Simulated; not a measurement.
Crystal: ScF3.

```xyz
4
Lattice="4.0125 0.0000 0.0000 0.0000 4.0125 0.0000 0.0000 0.0000 4.0125" Properties=species:S:1:pos:R:3 pbc="T T T"
Sc    0.0000    0.0000    0.0000
F     0.0000    0.0000    2.0062
F     0.0000    2.0062    0.0000
F     2.0062    0.0000    0.0000
```

Base run:

```yaml
Program: an electronic-structure code
Functional: PBEsol
Potentials_or_basis: all-electron LAPW, inner shells corrected to Dirac's equation
Cutoff: 355 eV (chosen from the basis error)
Basis_error_allowed: 0.002 eV/atom
k_mesh: 7 × 7 × 7
Occupations: fermi-dirac, width 0.05 eV
Spin: no spin polarisation
```

Its results: band gap on the k mesh 6.32 eV, indirect (least direct gap 6.82 eV); pressure 0.6 GPa.

Task: The run is repeated on the same cell with these changes: potentials or basis from all-electron LAPW, inner shells corrected to Dirac's equation to all-electron LAPW, non-relativistic. What comes out?

Result: Band gap on the k mesh 6.24 eV, indirect (least direct gap 6.74 eV); pressure 0.8 GPa.

A k mesh can miss the band edges.

Timing: of two timed runs behind this (PBEsol band structure; inputs of 4 atoms), the shorter took 20 s of wall time and the longer 21 s, on 2 threads of Intel Xeon at 2.5 GHz (Skylake/Cascade Lake). The hosts were shared, so the times are rough. The program was a development build.
